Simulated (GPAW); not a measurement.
The system is Al2Cu (Khatyrkite).

```
CELL_PARAMETERS angstrom
-3.03350 3.03350 2.43850
3.03350 -3.03350 2.43850
3.03350 3.03350 -2.43850
ATOMIC_POSITIONS crystal
Cu 0.25000 0.25000 0.00000
Cu 0.75000 0.75000 0.00000
Al 0.34190 0.15810 0.50000
Al 0.84190 0.34190 0.18380
Al 0.65810 0.84190 0.50000
Al 0.15810 0.65810 0.81620
```

```yaml
Program: GPAW 26.7.0
Task: relaxation of cell and atoms
Functional: PBEsol
Dispersion: D3
Potentials_or_basis: PAW data sets generated in the run's folder for this functional
Cutoff: 600 eV
Basis: pw
k_mesh: 5 × 5 × 5
Occupations: fermi-dirac, width 0.05 eV
Spin: no spin polarisation
```

At the start: pressure -6.8 GPa; volume 14.96 Å³/atom.

**Question.** Where does the relaxation end?

**Answer.** Over 11 steps the energy falls by 26.4 meV/atom and the volume is 13.98 Å³/atom (-6.5 %); space group I4/mcm (No. 140, to 0.05 Å).

Step by step:
| step | energy change (eV) | largest force (eV/Å) | pressure (GPa) | volume (Å³) |
| --- | --- | --- | --- | --- |
| 1 | 0.0000 | 0.0608 | -6.76 | 89.76 |
| 2 | -0.0183 | 0.0519 | -6.37 | 89.35 |
| 3 | -0.1491 | 0.1229 | 0.91 | 83.34 |
| 4 | -0.1511 | 0.0904 | 0.07 | 83.91 |
| 5 | -0.1520 | 0.0746 | -0.01 | 83.96 |
| 6 | -0.1563 | 0.0277 | -0.04 | 83.94 |
| 7 | -0.1567 | 0.0351 | 0.12 | 83.82 |
| 8 | -0.1572 | 0.0318 | 0.27 | 83.72 |
| 9 | -0.1577 | 0.0223 | 0.32 | 83.70 |
| 10 | -0.1582 | 0.0072 | 0.22 | 83.78 |
| 11 | -0.1584 | 0.0002 | 0.07 | 83.89 |

Final structure:
```cif
data_structure
_symmetry_space_group_name_H-M 'P 1'
_symmetry_Int_Tables_number 1
_cell_length_a 4.8365
_cell_length_b 4.8365
_cell_length_c 4.8365
_cell_angle_alpha 103.570
_cell_angle_beta 103.570
_cell_angle_gamma 122.054
_cell_volume 83.89
loop_
_atom_site_label
_atom_site_type_symbol
_atom_site_fract_x
_atom_site_fract_y
_atom_site_fract_z
_atom_site_occupancy
Cu1 Cu 0.25000 0.25000 0.00000 1
Cu2 Cu 0.75000 0.75000 0.00000 1
Al1 Al 0.34234 0.15766 0.50000 1
Al2 Al 0.84234 0.34234 0.18469 1
Al3 Al 0.65766 0.84234 0.50000 1
Al4 Al 0.15766 0.65766 0.81531 1
```

Caveat: with this Cu data set, volumes or pressures lay over 1.5 % or 2 GPa off other programs in two to four cells of ten; the real-space grid changes only in steps as the cell moves; pairwise dispersion overbinds metals, which lowers pressure and volume.

Time and hardware: the PBEsol+D3 cell relaxation behind this (6 atoms in its input) took 6.3 min of wall time on one thread of Arm Neoverse V2. The host was shared, so the time is rough.
